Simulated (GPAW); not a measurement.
Here is a GPAW 26.7.0 calculation.

File run.py:

```python
import numpy as np
from ase.dft.bandgap import bandgap
from ase.io import read, write
from ase.units import GPa
from gpaw import GPAW, PW
from gpaw.spinorbit import soc_eigenstates

atoms = read('HfTe2.cif')

calc = GPAW(mode=PW(600),
            xc='LDA',
            kpts={'size': (6, 6, 3), 'gamma': True},
            occupations={'name': 'fermi-dirac', 'width': 0.05},
            nbands=24,
            convergence={'density': 1e-05, 'energy': 1e-05},
            maxiter=150,
            txt='gpaw.txt')
atoms.calc = calc
energy = atoms.get_potential_energy()
forces = atoms.get_forces()
stress = atoms.get_stress()
calc.write('gs.gpw')
write('result.traj', atoms)
print(f'Energy: {energy:.6f} eV')
print('Forces (eV/A):')
print(forces.round(4))
print('Stress (GPa):', (stress / GPa).round(3))
print('Fermi level:', round(calc.get_fermi_level(), 4), 'eV')
print(f'Gap: {bandgap(calc)[0]:.4f} eV, direct: {bandgap(calc, direct=True)[0]:.4f} eV')

path = atoms.cell.bandpath('GMKGALHA,LM,KH', npoints=60, eps=1e-4)
bs_calc = calc.fixed_density(kpts=path, symmetry='off', nbands=41,
                             convergence={'bands': 'CBM+6.0', 'eigenstates': 1e-6}, txt='bands.txt')
bs = bs_calc.band_structure()
bs.write('bs.json')
print(f'Gap on the path: {bandgap(bs_calc)[0]:.4f} eV')

soc = soc_eigenstates(bs_calc, theta=54.7, phi=45)
np.savetxt('soc_bands.dat', soc.eigenvalues(), fmt='%.4f')
mesh = soc_eigenstates('gs.gpw', theta=54.7, phi=45)
np.savetxt('soc_mesh.dat', mesh.eigenvalues(), fmt='%.4f')
print('Fermi level with spin-orbit coupling:', round(mesh.fermi_level, 4), 'eV')
```

HfTe2.cif

```cif
data_HfTe2
_cell_length_a 3.99240015
_cell_length_b 3.99240015
_cell_length_c 7.03236271
_cell_angle_alpha 90.00000000
_cell_angle_beta 90.00000000
_cell_angle_gamma 120.00000000
_space_group_name_H-M_alt 'P-3m1'
_space_group_name_Hall '-P 3 2"'
_space_group_IT_number 164
loop_
_space_group_symop_operation_xyz
'x,y,z'
'-x,-y,-z'
'-y,x-y,z'
'y,-x+y,-z'
'-x+y,-x,z'
'x-y,x,-z'
'y,x,-z'
'-y,-x,z'
'x-y,-y,-z'
'-x+y,y,z'
'-x,-x+y,-z'
'x,x-y,z'
loop_
_atom_site_label
_atom_site_type_symbol
_atom_site_symmetry_multiplicity
_atom_site_Wyckoff_symbol
_atom_site_fract_x
_atom_site_fract_y
_atom_site_fract_z
_atom_site_occupancy
Hf1 Hf 1 a 0.0000000000 0.0000000000 0.0000000000 1
Te1 Te 2 d 0.6666666667 0.3333333333 0.7526993500 1
```

Potentials or basis: the program's PAW data sets (release 1.2.1) made for this functional, pw.

Launch:

```console
$ OMP_NUM_THREADS=1 python run.py
```

Question: Predict the pressure.

Answer: -3.9 GPa.

Question: Predict the band gap along the path.

Answer: None (metal or under the smearing width).

Question: Estimate the largest force.

Answer: 0.230 eV/Å.

Levels at the corners of the path, in eV from the Fermi level:
```tsv
point	band 22	band 23	band 24	band 25	band 26	band 27
Γ	0.44	0.63	0.63	0.76	0.76	0.84
M	-2.15	-1.14	-1.14	0.10	0.10	2.09
K	-2.25	-2.15	-2.15	1.29	1.29	2.09
Γ	0.44	0.63	0.63	0.76	0.76	0.84
A	-0.14	0.62	0.62	0.75	0.75	0.82
L	-1.58	-0.72	-0.72	-0.10	-0.10	2.11
H	-1.99	-1.92	-1.92	1.37	1.37	1.64
A	-0.14	0.62	0.62	0.75	0.75	0.82
L	-1.58	-0.72	-0.72	-0.10	-0.10	2.11
M	-2.15	-1.14	-1.14	0.10	0.10	2.09
K	-2.25	-2.15	-2.15	1.29	1.29	2.09
H	-1.99	-1.92	-1.92	1.37	1.37	1.64
```

Caveat: spin-orbit coupling was added after a scalar SCF, so levels and gaps hold it while energy, forces, pressure and moments don't; this program's spin-orbit splittings come out too wide for heavy elements.

The LDA band structure behind this (3 atoms in its input) took 75 s (wall time) on one thread of Arm Neoverse V2. The host was shared with other jobs, which can slow a run.
